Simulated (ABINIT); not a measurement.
Here is an ABINIT 10.8.3 (patched build) calculation.

File run.abi:

```
# Pseudopotentials
pp_dirpath "./"
pseudos "Sb.GGA_PBE-JTH.xml, Y.GGA_PBE-JTH.xml"

# Structure
acell 8.2713141937 8.2713141937 8.2713141937
rprim
     0.0000000000     0.7071067812     0.7071067812
     0.7071067812     0.0000000000     0.7071067812
     0.7071067812     0.7071067812     0.0000000000
ntypat 2
znucl 51 39
natom 2
typat 1 2
xred
     0.0000000000     0.0000000000     0.0000000000
     0.5000000000     0.5000000000     0.5000000000

# Plane-wave basis
ecut 15.0
pawecutdg 30.0

# k points
kptopt 1
ngkpt 5 5 5
nshiftk 1
shiftk 0.0 0.0 0.0

# Exchange and correlation
ixc -116133

# Bands and occupations
nband 17
occopt 3
tsmear 0.05 eV

# SCF cycle
nstep 100
tolvrs 1.0e-9

# Output
iomode 3
prtwf 0
prteig 0
prtebands 0
prtden 1
prtvha 1
prtvclmb 1
prtpot 1
```

Potentials or basis: JTH PAW PBE v2.0.

Run with:

```sh
$ abinit run.abi > log 2>&1
```

(1) Estimate the band gap on the k mesh.

Results:

(1) none (metal or under the smearing width).

Timing: the PBEsol single point behind this (2 atoms in its input) took 14 s of wall time on one thread of Arm Neoverse V1. The host was shared with other jobs.
